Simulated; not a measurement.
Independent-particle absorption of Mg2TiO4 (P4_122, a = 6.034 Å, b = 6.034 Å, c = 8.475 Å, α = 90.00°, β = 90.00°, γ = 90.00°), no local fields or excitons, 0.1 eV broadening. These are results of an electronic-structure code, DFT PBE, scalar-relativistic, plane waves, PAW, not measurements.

Plane waves to 420 eV, a k mesh through Γ of 4×4×4 on the computed 28-atom cell and Gaussian smearing (0.02 eV); no spin polarisation. The spectrum is summed on a 6×6×6 mesh.

```yaml
crystal:
  lattice:
    - [6.03374, 0.00000, 0.00000]
    - [0.00000, 6.03374, 0.00000]
    - [0.00000, 0.00000, 8.47489]
  atoms:
    - { symbol: Mg, position: [0.00000, 0.24965, 0.00000] }
    - { symbol: Mg, position: [0.00000, 0.75035, 0.50000] }
    - { symbol: Mg, position: [0.24965, 0.00000, 0.75000] }
    - { symbol: Mg, position: [0.25223, 0.25223, 0.37500] }
    - { symbol: Mg, position: [0.25223, 0.74777, 0.12500] }
    - { symbol: Mg, position: [0.74777, 0.25223, 0.62500] }
    - { symbol: Mg, position: [0.74777, 0.74777, 0.87500] }
    - { symbol: Mg, position: [0.75035, 0.00000, 0.25000] }
    - { symbol: Ti, position: [0.23654, 0.50000, 0.75000] }
    - { symbol: Ti, position: [0.50000, 0.23654, 0.00000] }
    - { symbol: Ti, position: [0.50000, 0.76346, 0.50000] }
    - { symbol: Ti, position: [0.76346, 0.50000, 0.25000] }
    - { symbol: O, position: [0.02739, 0.26326, 0.75169] }
    - { symbol: O, position: [0.02739, 0.73674, 0.74831] }
    - { symbol: O, position: [0.26113, 0.48390, 0.98268] }
    - { symbol: O, position: [0.26113, 0.51610, 0.51732] }
    - { symbol: O, position: [0.26326, 0.02739, 0.99831] }
    - { symbol: O, position: [0.26326, 0.97261, 0.50169] }
    - { symbol: O, position: [0.48390, 0.26113, 0.76732] }
    - { symbol: O, position: [0.48390, 0.73887, 0.73268] }
    - { symbol: O, position: [0.51610, 0.26113, 0.23268] }
    - { symbol: O, position: [0.51610, 0.73887, 0.26732] }
    - { symbol: O, position: [0.73674, 0.97261, 0.49831] }
    - { symbol: O, position: [0.73674, 0.02739, 0.00169] }
    - { symbol: O, position: [0.73887, 0.48390, 0.01732] }
    - { symbol: O, position: [0.73887, 0.51610, 0.48268] }
    - { symbol: O, position: [0.97261, 0.26326, 0.24831] }
    - { symbol: O, position: [0.97261, 0.73674, 0.25169] }
```

(photon energy (eV), ε2,zz): (0.0, 0.00), (0.4, 0.00), (0.8, 0.00), (1.2, 0.00), (1.6, 0.00), (2.0, 0.00), (2.4, 0.00), (2.8, 0.00), (3.2, 0.00), (3.6, 0.62), (4.0, 5.58), (4.4, 4.59), (4.8, 3.85), (5.2, 2.76), (5.6, 2.57), (6.0, 2.71), (6.4, 5.96), (6.8, 9.44), (7.2, 6.52), (7.6, 3.79), (8.0, 2.62), (8.4, 1.97), (8.8, 1.80), (9.2, 1.77), (9.6, 1.68), (10.0, 1.55), (10.4, 1.43), (10.8, 1.73), (11.2, 1.62), (11.6, 1.66), (12.0, 2.15), (12.4, 2.06), (12.8, 2.07), (13.2, 2.08), (13.6, 1.96), (14.0, 2.08)

The strongest peak lies near 6.8 eV. ε∞ (xx, yy, zz) = 4.6, 4.6, 4.6.

Cost: 1 run of about 19 core-minutes, on Intel Xeon 6975P-C (Granite Rapids) (shared hosts).